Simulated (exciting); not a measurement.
Runs of exciting sodium on HfS2. Symmetry: P-3m1, No. 164, trigonal system. The conventional cell has a = 3.640 Å, b = 3.640 Å, c = 6.056 Å, α = 90.00°, β = 90.00°, γ = 120.00°. Around Hf (site symmetry -3m) lie 6 S at 2.54 Å. S (site symmetry 3m) is surrounded by 3 Hf at 2.54 Å. The cell is a database's computed one.

```csv
task,level,k mesh,smearing,outputlevel,nempty,epsengy,epspot,maxscl,rgkmax,other keys,mesh quality,gap on the mesh (eV)
single point,PBE,8 × 8 × 5,gaussian 0.011 eV,normal,16,1e-05 Ha,1e-05 Ha,60,7.5,-,not flagged,1.20
electric field gradients,XPBE+TS,8 × 8 × 5,methfessel-paxton 0.05 eV,low,16,1e-06 Ha,1e-06 Ha,80,7.5,-,not flagged,(b)
real-space fields,BLYP,8 × 8 × 5,fermi-dirac 0.1 eV,normal,16,1e-06 Ha,1e-06 Ha,80,6.5,-,not flagged,(a)
density of states,LDA,8 × 8 × 5,fermi-dirac 0.136 eV,normal,16,1e-05 Ha,1e-05 Ha,60,6.5,-,not flagged,1.05
band structure,LDA,8 × 8 × 5,fermi-dirac 0.05 eV,high,16,1e-05 Ha,1e-05 Ha,60,7.5,-,not flagged,1.04
band structure,RPBE,8 × 8 × 5,methfessel-paxton 0.0272 eV,low,16,1e-06 Ha,1e-06 Ha,80,6.5,-,not flagged,1.26
band structure,PBE,8 × 8 × 5,fermi-dirac 0.05 eV,normal,16,1e-05 Ha,1e-05 Ha,60,7.5,-,not flagged,1.20
```

Alike in all rows: potentials or basis all-electron LAPW+lo, shipped species files, valence relativity iora*; no spin polarisation; cell as given.

Task: Estimate the missing entries.

Result: (a) 1.24; (b) 1.23.

Caveats: spin-orbit coupling is left out, which moves the levels of the heavy elements; an odd mesh through Γ misses points on the zone boundary, where band edges often lie (some runs); the tetrahedron DOS on this energy grid can lose part of the weight of narrow d or f bands (some runs); the dispersion energy is computed afterwards and isn't part of the total energy (some runs); EFG.OUT prints the tensor in atomic units and with the sign opposite to the usual one (some runs).

A k mesh can miss the band edges, and the runs leave out spin-orbit coupling on Hf.

Run times: 7 timed runs behind this (inputs of 3 atoms) took 2.3 to 5 min of wall time each (median 4 min), on one thread of various Arm Neoverse and Intel Xeon processors. For example: RPBE band structure, 2.7 min; PBE single point, 4 min; PBE band structure, 4.3 min; LDA band structure, 5 min. Launch command of the longest: `OMP_NUM_THREADS=1 exciting_smp`. This isn't a like-for-like benchmark. The hosts were shared with other jobs, which can slow a run.
